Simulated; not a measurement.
## Which functional gives which lattice for GdAlGa?

Starting cell:

```cif
data_structure
_symmetry_space_group_name_H-M 'P-6m2'
_symmetry_Int_Tables_number 187
_cell_length_a 4.3687
_cell_length_b 4.3687
_cell_length_c 3.8538
_cell_angle_alpha 90.000
_cell_angle_beta 90.000
_cell_angle_gamma 120.000
_cell_volume 63.70
loop_
_atom_site_label
_atom_site_type_symbol
_atom_site_symmetry_multiplicity
_atom_site_Wyckoff_symbol
_atom_site_fract_x
_atom_site_fract_y
_atom_site_fract_z
_atom_site_occupancy
Al1 Al 1 b 0.00000 0.00000 0.50000 1
Ga1 Ga 1 d 0.33333 0.66667 0.50000 1
Gd1 Gd 1 e 0.66667 0.33333 0.00000 1
```

Plane waves and PAW, scalar-relativistic (no spin–orbit coupling), 8×8×8 k-mesh. Spin-polarised, started with parallel moments of up to 7.9 μB. In the setting of the table the starting cell (space group P-6m2) has 4.369 × 4.369 × 3.854 Å, angles 90.0 / 90.0 / 120.0°. Each functional was followed to zero pressure with shape and atoms relaxed, then fitted over four more volumes within ±4 % of it.

(1) What cell, stiffness and gap does each give?

Results:

(1) 
```json
{"functional": "RPBE +U (Gd: 6.0 eV)", "V0 (Å³/atom)": "22.53", "cell": "4.363 × 4.363 × 4.099 Å, angles 90.0 / 90.0 / 120.0°", "B0 (GPa)": "46", "B′ from the pressures": "–", "gap on the mesh": "zero (metallic on this mesh)", "largest moment in an atom's sphere (μB)": "7.17", "cutoff (eV)": "420"}
{"functional": "RPBE + D4 +U (Gd: 6.0 eV)", "V0 (Å³/atom)": "20.18", "cell": "4.449 × 4.449 × 3.533 Å, angles 90.0 / 90.0 / 120.0°", "B0 (GPa)": "77", "B′ from the pressures": "–", "gap on the mesh": "zero (metallic on this mesh)", "largest moment in an atom's sphere (μB)": "7.07", "cutoff (eV)": "420"}
```

The volumes span 11.6 %, from RPBE + D4 +U (Gd: 6.0 eV) to RPBE +U (Gd: 6.0 eV); the larger cell is the softer one (46 against 77 GPa). B′ is left blank where a third-order fit to these five points leaves it in doubt. Pairwise dispersion terms leave out the screening by a metal's electrons, and so tend to pull metals in too far. Adding D4 to RPBE pulls the cell in by 10.4 %. Of 5 runs of this kind 3 are left out: 1 didn't converge, 2 are in doubt (a loose fit, a gap or moment that comes and goes along the fit, no cell at zero pressure, a state that may not be the lowest or a known fault).

Caveats: filled bands differ between k-points; not tested for a lower state; only parallel moments were run, and the real order may differ; state of the open shells carried from another run; the structure was taken from the Materials Project database, whose cells are computed, and wasn't matched to a measured crystal.

Points behind the fit for RPBE +U (Gd: 6.0 eV):

| V (Å³/atom) | E − Emin (meV/atom) | P (GPa) |
| --- | --- | --- |
| 21.624 | 5.30 | 2.11 |
| 22.075 | 1.04 | 0.97 |
| 22.525 | 0.00 | 0.00 |
| 22.976 | 0.91 | -0.82 |
| 23.427 | 4.69 | -1.76 |

Cost: 15 of the runs behind this (inputs of 3 atoms) took 2.7 to 45 s of wall time each (median 23 s), on 4 threads of Arm Neoverse V2. Among them: PBE+U single point (2 runs), 2.7 to 5.7 s each; PBE+U fixed-volume relaxation, 23 s; RPBE+U fixed-volume relaxation (6 runs), 15 to 45 s each. Launch command: `dft run input.yaml --threads 4 --pin off --max-ram 6144MiB --backend cpu --events-out ev --progress --plain --runs-dir out`. Each time covers all that its run computed. The hosts were shared, so the times are rough. The program was a development build.
